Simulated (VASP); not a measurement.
# K (Fm-3m) in VASP: reference runs

Reference runs on K: the cell as given and a disturbed copy.

Program: VASP 6.6.1. These are calculated values, not measurements. Logs are shortened: lines on timing, memory, paths and dates and some standing lists are left out, and cuts for length are marked.

## Step 1: Starting point

It takes space group Fm-3m (No. 225, cubic). Conventional cell: a = 6.784 Å, b = 6.784 Å, c = 6.784 Å, α = 90.00°, β = 90.00°, γ = 90.00°.

This isn't the form of K at room conditions, which is bcc.

## Step 2: Single point, PBE

Contents of INCAR:

```
SYSTEM = K
  PREC = Accurate
  ENCUT = 520
  EDIFF = 1E-7
  ISMEAR = -1
  SIGMA = 0.05
  LREAL = .False.
  LASPH = .True.
  NELM = 60
  ALGO = Normal
  ISIF = 2
  LWAVE = .False.
  LCHARG = .False.
  GGA = PE
  NBANDS = 10
```

Contents of KPOINTS:

```
Automatic mesh
0
Gamma
  7 7 7
  0 0 0
```

Contents of POSCAR:

```
K
1.0
    0.0000000000      3.3918728180      3.3918728180
    3.3918728180      0.0000000000      3.3918728180
    3.3918728180      3.3918728180      0.0000000000
K
1
Direct
    0.0000000000      0.0000000000      0.0000000000
```

Potentials or basis: VASP PAW PBE potentials, release 64 (K_sv).

The run is started by

```console
cat potpaw_PBE.64/K_sv/POTCAR > POTCAR
mpirun -np 1 vasp_std > vasp.out
```

OUTCAR:

```text
SYSTEM = K
   PREC = Accurate
   ENCUT = 520
   EDIFF = 1E-7
   ISMEAR = -1
   LREAL = .False.
   LASPH = .True.
   NELM = 60
   ISIF = 2
   GGA = PE

 ion  position               nearest neighbor table
   1  0.000  0.000  0.000-

  LATTYP: Found a face centered cubic cell.
 ALAT       =     6.7837456360

  Lattice vectors:

 A1 = (   0.0000000000,   3.3918728180,   3.3918728180)
 A2 = (   3.3918728180,   0.0000000000,   3.3918728180)
 A3 = (   3.3918728180,   3.3918728180,   0.0000000000)

Analysis of symmetry for initial positions (statically):
=====================================================================
 Subroutine PRICEL returns:
 Original cell was already a primitive cell.

 Routine SETGRP: Setting up the symmetry group for a
 face centered cubic supercell.

 Subroutine GETGRP returns: Found 48 space group operations
 (whereof 48 operations were pure point group operations)
 out of a pool of 48 trial point group operations.

The static configuration has the point symmetry O_h .

Analysis of symmetry for dynamics (positions and initial velocities):
=====================================================================
 Subroutine PRICEL returns:
 Original cell was already a primitive cell.

 Routine SETGRP: Setting up the symmetry group for a
 face centered cubic supercell.

 Subroutine GETGRP returns: Found 48 space group operations
 (whereof 48 operations were pure point group operations)
 out of a pool of 48 trial point group operations.

The dynamic configuration has the point symmetry O_h .

 Subroutine INISYM returns: Found 48 space group operations
 (whereof 48 operations are pure point group operations),
 and found     1 'primitive' translations

----------------------------------------------------------------------------------------

                                     Primitive cell

  volume of cell :      78.0456

  direct lattice vectors                    reciprocal lattice vectors
     0.000000000  3.391872818  3.391872818    -0.147411188  0.147411188  0.147411188
     3.391872818  0.000000000  3.391872818     0.147411188 -0.147411188  0.147411188
     3.391872818  3.391872818  0.000000000     0.147411188  0.147411188 -0.147411188

  length of vectors
     4.796832541  4.796832541  4.796832541     0.255323666  0.255323666  0.255323666

  position of ions in fractional coordinates (direct lattice)
     0.000000000  0.000000000  0.000000000

  ion indices of the primitive-cell ions
   primitive index   ion index
                 1           1

----------------------------------------------------------------------------------------

 KPOINTS: Automatic mesh

Automatic generation of k-mesh.
 Grid dimensions read from file:
 generate k-points for:    7    7    7

 Generating k-lattice:

  Cartesian coordinates                     Fractional coordinates (reciprocal lattice)
    -0.021058741  0.021058741  0.021058741     0.142857143  0.000000000  0.000000000
     0.021058741 -0.021058741  0.021058741     0.000000000  0.142857143  0.000000000
     0.021058741  0.021058741 -0.021058741     0.000000000  0.000000000  0.142857143

  Length of vectors
     0.036474809  0.036474809  0.036474809

  Shift w.r.t. Gamma in fractional coordinates (k-lattice)
     0.000000000  0.000000000  0.000000000

 Subroutine IBZKPT returns following result:
 ===========================================

 Found     20 irreducible k-points:

 Following reciprocal coordinates:
            Coordinates               Weight
  0.000000  0.000000  0.000000      1.000000
  0.142857  0.000000  0.000000      8.000000
  0.285714  0.000000  0.000000      8.000000
  0.428571  0.000000  0.000000      8.000000
  0.142857  0.142857  0.000000      6.000000
  0.285714  0.142857  0.000000     24.000000
[... 12 lines left out ...]
 -0.428571  0.428571  0.142857     24.000000
 -0.285714  0.428571  0.142857     24.000000
   k-points           NKPTS =     20   k-points in BZ     NKDIM =     20   number of bands    NBANDS=     10
   number of dos      NEDOS =    301   number of ions     NIONS =      1
   total plane-waves  NPLWV =  46656
   dimension x,y,z NGX =    36 NGY =   36 NGZ =   36
   dimension x,y,z NGXF=    72 NGYF=   72 NGZF=   72
   ions per type =               1
   NGX,Y,Z   is equivalent  to a cutoff of  12.48, 12.48, 12.48 a.u.
   NGXF,Y,Z  is equivalent  to a cutoff of  24.95, 24.95, 24.95 a.u.
 SYSTEM =  K
   PREC   = accura    normal or accurate (medium, high low for compatibility)
   ISTART =      0    job   : 0-new  1-cont  2-samecut
   ICHARG =      2    charge: 1-file 2-atom 10-const
   ISPIN  =      1    spin polarized calculation?
   LNONCOLLINEAR =      F non collinear calculations
   LSORBIT =      F    spin-orbit coupling
   LASPH  =      T    aspherical Exc in radial PAW
   ENCUT  =  520.0 eV  38.22 Ry    6.18 a.u.   8.92  8.92  8.92*2*pi/ulx,y,z
   NELM   =     60;   NELMIN=  2; NELMDL= -5     # of ELM steps
   EDIFF  = 0.1E-06   stopping-criterion for ELM
   LREAL  =      F    real-space projection
   EDIFFG = 0.1E-05   stopping-criterion for IOM
   NSW    =      0    number of steps for IOM
   IBRION =     -1    ionic relax: 0-MD 1-quasi-New 2-CG
   NFREE  =      0    steps in history (QN), initial steepest desc. (CG)
   ISIF   =      2    stress and relaxation
   ISYM   =      2    0-nonsym 1-usesym 2-fastsym
   POTIM  = 0.5000    time-step for ionic-motion
   TEBEG  =    0.0;   TEEND  =   0.0 temperature during run
   PSTRESS=    0.0 pullay stress
   NELECT =       9.0000    total number of electrons
   NUPDOWN=      -1.0000    fix difference up-down
   EMIN   =  10.00;   EMAX   =-10.00  energy-range for DOS
   EFERMI =   0.00;   METHOD = LEGACY
   ISMEAR =    -1;   SIGMA  =   0.05  broadening in eV -4-tet -1-fermi 0-gaus
   EFERMI_NEDOS =   21; number of points for ismear=-14 and -15
   IALGO  =     38    algorithm
   IMIX   =      4    mixing-type and parameters
     AMIX     =   0.40;   BMIX     =  1.00
     AMIX_MAG =   1.60;   BMIX_MAG =  1.00
  volume/ion in A,a.u.               =      78.05       526.68
  Fermi-wavevector in a.u.,A,eV,Ry     =   0.796843  1.505815  8.639139  0.634959
  Thomas-Fermi vector in A             =   1.903445
   LORBIT       =      0    0 simple, 1 ext, 2 COOP (PROOUT), +10 PAW based schemes
   GGA     = PE    functional components
   LHFCALC =     F    Hartree Fock is set to
   AEXX    =    0.0000 exact exchange contribution
   IVDW    =     0    specifies the selected vdW correction
   LEPSILON=     F    determine dielectric tensor
   LRPA    =     F    only Hartree local field effects (RPA)
 non-spin polarized calculation
  energy-cutoff  :      520.00
  volume of cell :       78.05
 maximum number of plane-waves:      2126
   NGX = 17   NGY = 17   NGZ = 17

 number of electron       9.0000002 magnetization

 Free energy of the ion-electron system (eV)
  ---------------------------------------------------
  ext. energy  EPLUGINS =         0.00000000
  ---------------------------------------------------
  free energy    TOTEN  =        -1.05652584 eV

  energy without entropy =       -1.05374038  energy(sigma->0) =       -1.05513311

 E-fermi :  -0.1721     XC(G=0):  -5.5099

 val. band max:       -0.4202878963   @ k =   0.4286   0.2857   0.0000
 cond. band min:      -0.1013434458   @ k =  -0.2857   0.2857   0.0000
 fundamental gap:      0.3189444506
 Fermi energy:        -0.1721028513

 k-point     1 :       0.0000    0.0000    0.0000
  band No.  band energies     occupation
      1     -32.4112      2.00000
      2     -15.8652      2.00000
      3     -15.8652      2.00000
      4     -15.8652      2.00000
      5      -2.3200      2.00000
      6       3.9062      0.00000
      7       3.9062      0.00000
      8       3.9062      0.00000
      9       5.1133      0.00000
     10       5.1133      0.00000

 k-point     2 :       0.1429    0.0000    0.0000
  band No.  band energies     occupation
      1     -32.4107      2.00000
      2     -15.8753      2.00000
      3     -15.8666      2.00000
      4     -15.8666      2.00000
      5      -2.0927      2.00000
      6       3.3079      0.00000
      7       3.9757      0.00000
      8       3.9757      0.00000
      9       4.9497      0.00000
     10       4.9497      0.00000

 k-point     3 :       0.2857    0.0000    0.0000
  band No.  band energies     occupation
      1     -32.4095      2.00000
      2     -15.8980      2.00000
      3     -15.8698      2.00000
      4     -15.8698      2.00000
      5      -1.4367      2.00000
      6       2.1343      0.00000
      7       3.9115      0.00000
      8       3.9115      0.00000
      9       5.0802      0.00000
     10       5.0802      0.00000

 k-point     4 :       0.4286    0.0000    0.0000
  band No.  band energies     occupation
      1     -32.4086      2.00000
      2     -15.9160      2.00000
      3     -15.8723      2.00000
      4     -15.8723      2.00000
      5      -0.4309      1.98876
      6       0.8301      0.00000
      7       3.7267      0.00000
      8       3.7267      0.00000
      9       5.6824      0.00000
     10       5.6959      0.00000

 k-point     5 :       0.1429    0.1429    0.0000
  band No.  band energies     occupation
      1     -32.4105      2.00000
      2     -15.8750      2.00000
      3     -15.8689      2.00000
      4     -15.8689      2.00000
      5      -2.0176      2.00000
      6       3.3542      0.00000
      7       3.9339      0.00000
      8       3.9339      0.00000
      9       4.3964      0.00000
     10       5.2375      0.00000

 k-point     6 :       0.2857    0.1429    0.0000
  band No.  band energies     occupation
      1     -32.4095      2.00000
      2     -15.8917      2.00000
      3     -15.8726      2.00000
      4     -15.8720      2.00000
      5      -1.5061      2.00000
      6       2.5693      0.00000
      7       3.5899      0.00000
      8       3.9459      0.00000
      9       4.4106      0.00000
     10       5.3766      0.00000
[... 131 lines left out ...]
 k-point    17 :       0.4286    0.2857    0.1429
  band No.  band energies     occupation
      1     -32.4087      2.00000
      2     -15.9012      2.00000
      3     -15.8822      2.00000
      4     -15.8744      2.00000
      5      -0.8794      2.00000
      6       2.1866      0.00000
      7       2.7195      0.00000
      8       3.9451      0.00000
      9       4.5578      0.00000
     10       5.7042      0.00000

 k-point    18 :      -0.4286    0.2857    0.1429
  band No.  band energies     occupation
      1     -32.4080      2.00000
      2     -15.9083      2.00000
      3     -15.8888      2.00000
      4     -15.8778      2.00000
      5       0.0820      0.01233
      6       1.2334      0.00000
      7       2.4092      0.00000
      8       3.6002      0.00000
      9       4.8608      0.00000
     10       5.4838      0.00000

 k-point    19 :      -0.4286    0.4286    0.1429
  band No.  band energies     occupation
      1     -32.4077      2.00000
      2     -15.9090      2.00000
      3     -15.8897      2.00000
      4     -15.8836      2.00000
      5       0.3675      0.00004
      6       1.7086      0.00000
      7       1.8337      0.00000
      8       3.2946      0.00000
      9       4.8923      0.00000
     10       5.5015      0.00000

 k-point    20 :      -0.2857    0.4286    0.1429
  band No.  band energies     occupation
      1     -32.4076      2.00000
      2     -15.9024      2.00000
      3     -15.8992      2.00000
      4     -15.8827      2.00000
      5       0.9473      0.00000
      6       1.3829      0.00000
      7       1.4882      0.00000
      8       3.0363      0.00000
      9       5.0147      0.00000
     10       5.6080      0.00000

------------------------ aborting loop because EDIFF is reached ----------------------------------------

  FORCE on cell =-STRESS in cart. coord.  units (eV):
  Direction    XX          YY          ZZ          XY          YZ          ZX
  --------------------------------------------------------------------------------------
  -------------------------------------------------------------------------------------
  Total       -0.0962164     -0.0962164     -0.0962164      0.0000000      0.0000000      0.0000000
  in kB       -1.9752005     -1.9752005     -1.9752005      0.0000000      0.0000000      0.0000000
  external PRESSURE =      -1.9752005 kB  Pullay stress =       0.0000000 kB

 VOLUME and BASIS-vectors are now :
 -----------------------------------------------------------------------------
  energy-cutoff  :      520.00
  volume of cell :       78.05
      direct lattice vectors                 reciprocal lattice vectors
     0.000000000  3.391872818  3.391872818    -0.147411188  0.147411188  0.147411188
     3.391872818  0.000000000  3.391872818     0.147411188 -0.147411188  0.147411188
     3.391872818  3.391872818  0.000000000     0.147411188  0.147411188 -0.147411188

 POSITION                                       TOTAL-FORCE (eV/Angst)
 -----------------------------------------------------------------------------------
      0.00000      0.00000      0.00000         0.000000      0.000000      0.000000
 -----------------------------------------------------------------------------------
    total drift:                               -0.000000      0.000000      0.000000

  FREE ENERGIE OF THE ION-ELECTRON SYSTEM (eV)
  ---------------------------------------------------
  free  energy   TOTEN  =        -1.0565258435 eV

  energy  without entropy=       -1.0537403752  energy(sigma->0) =       -1.05513311
```

It took 8.6 s on 1 thread of Intel Xeon 6975P-C (Granite Rapids), shared host; peak memory 0.18 GiB.

What came out:

| Item | Value |
| --- | --- |
| Free energy | -1.0565 eV |
| Pressure | -0.2 GPa |
| Band gap on the k mesh | none (metal or under the smearing width) |

Levels at points of the mesh, in eV from the Fermi level:
```tsv
k point	band 1	band 2	band 3	band 4	band 5	band 6	band 7	band 8	band 9	band 10
(0.00, 0.00, 0.00)	-32.24	-15.69	-15.69	-15.69	-2.15	4.08	4.08	4.08	5.29	5.29
```

## Step 3: Single point, PBE (cell strained at random at fixed volume)

Contents of INCAR:

```
PREC = Accurate ; ENCUT = 520
EDIFF = 1E-7 ; ISMEAR = -1
SIGMA = 0.05 ; LREAL = F
LASPH = T ; NELM = 100
ALGO = Normal ; ISIF = 2
LWAVE = F ; LCHARG = F
GGA = PE ; NBANDS = 10
```

Contents of KPOINTS:

```
Automatic mesh
0
Gamma
  7 7 7
```

Contents of POSCAR:

```
K
1.0
    0.0372390000      3.4688320000      3.2843240000
    3.3558710000      0.0120580000      3.3095050000
    3.4062990000      3.5444410000     -0.0383700000
K
1
Direct
   -0.0037510000      0.0032410000      0.0026430000
```

Potentials or basis: VASP PAW PBE potentials, release 64 (K_sv).

The run is started by

```console
cat potpaw_PBE.64/K_sv/POTCAR > POTCAR
mpirun -np 1 vasp_std > vasp.out
```

OUTCAR:

```text
PREC = Accurate
   ENCUT = 520
   EDIFF = 1E-7
   ISMEAR = -1
   LREAL = F
   LASPH = T
   NELM = 100
   ISIF = 2
   GGA = PE

 ion  position               nearest neighbor table
   1  0.996  0.003  0.003-

  LATTYP: Found a triclinic cell.
 ALAT       =     4.7132620242
 B/A-ratio  =     1.4072030265
 C/A-ratio  =     1.0167050672
 COS(alpha) =     0.0107893335
 COS(beta)  =     0.4949342868
 COS(gamma) =     0.7006947006

  Lattice vectors:

 A1 = (   3.3558710000,   0.0120580000,   3.3095050000)
 A2 = (  -0.0131890000,  -0.0635510000,   6.6321990000)
 A3 = (   3.3186320000,  -3.4567740000,   0.0251810000)

Analysis of symmetry for initial positions (statically):
=====================================================================
 Subroutine PRICEL returns:
 Original cell was already a primitive cell.

 Routine SETGRP: Setting up the symmetry group for a
 triclinic supercell.

 Subroutine GETGRP returns: Found  2 space group operations
 (whereof  1 operations were pure point group operations)
 out of a pool of  2 trial point group operations.
[... 185 lines left out ...]
  free energy    TOTEN  =        -1.05470302 eV

  energy without entropy =       -1.05160120  energy(sigma->0) =       -1.05315211

 E-fermi :  -0.1875     XC(G=0):  -5.5099

 val. band max:       -0.1952734155   @ k =  -0.2857  -0.2857   0.4286
 cond. band min:      -0.1531125367   @ k =  -0.0000  -0.2857   0.2857
 fundamental gap:      0.0421608788
 Fermi energy:        -0.1875243926

 k-point     1 :       0.0000    0.0000    0.0000
  band No.  band energies     occupation
      1     -32.4125      2.00000
      2     -15.8665      2.00000
      3     -15.8663      2.00000
      4     -15.8662      2.00000
      5      -2.3198      2.00000
      6       3.7505      0.00000
      7       3.9747      0.00000
      8       4.0083      0.00000
      9       4.9437      0.00000
     10       5.2624      0.00000
[... 495 lines left out ...]
 k-point    40 :       0.0000    0.2857    0.1429
  band No.  band energies     occupation
      1     -32.4107      2.00000
      2     -15.8951      2.00000
      3     -15.8744      2.00000
      4     -15.8723      2.00000
      5      -1.4853      2.00000
      6       2.5749      0.00000
      7       3.5813      0.00000
      8       4.0208      0.00000
      9       4.3241      0.00000
     10       5.3139      0.00000

 [... further k-points ...]
[... 5 lines left out ...]
  --------------------------------------------------------------------------------------
  -------------------------------------------------------------------------------------
  Total       -0.0777078     -0.1407948     -0.0665304     -0.0327352      0.0269365      0.0084481
  in kB       -1.5952423     -2.8903385     -1.3657839     -0.6720112      0.5529717      0.1734280
  external PRESSURE =      -1.9504549 kB  Pullay stress =       0.0000000 kB

 VOLUME and BASIS-vectors are now :
 -----------------------------------------------------------------------------
  energy-cutoff  :      520.00
  volume of cell :       78.05
      direct lattice vectors                 reciprocal lattice vectors
     0.037239000  3.468832000  3.284324000    -0.150307028  0.146093089  0.151880540
     3.355871000  0.012058000  3.309505000     0.150862906 -0.143362508  0.149705837
     3.406299000  3.544441000 -0.038370000     0.146587494  0.139642974 -0.149149959

 POSITION                                       TOTAL-FORCE (eV/Angst)
 -----------------------------------------------------------------------------------
      0.05698      3.46523      3.28263         0.000000      0.000000      0.000000
 -----------------------------------------------------------------------------------
    total drift:                               -0.000001      0.000004      0.000001

  FREE ENERGIE OF THE ION-ELECTRON SYSTEM (eV)
  ---------------------------------------------------
  free  energy   TOTEN  =        -1.0547030224 eV

  energy  without entropy=       -1.0516012015  energy(sigma->0) =       -1.05315211
```

It took 62 s on 1 thread of Intel Xeon 6975P-C (Granite Rapids), shared host; peak memory 0.28 GiB.

What came out:

```
Free energy            : -1.0547 eV
Pressure               : -0.2 GPa
Band gap on the k mesh : none (metal or under the smearing width)
```
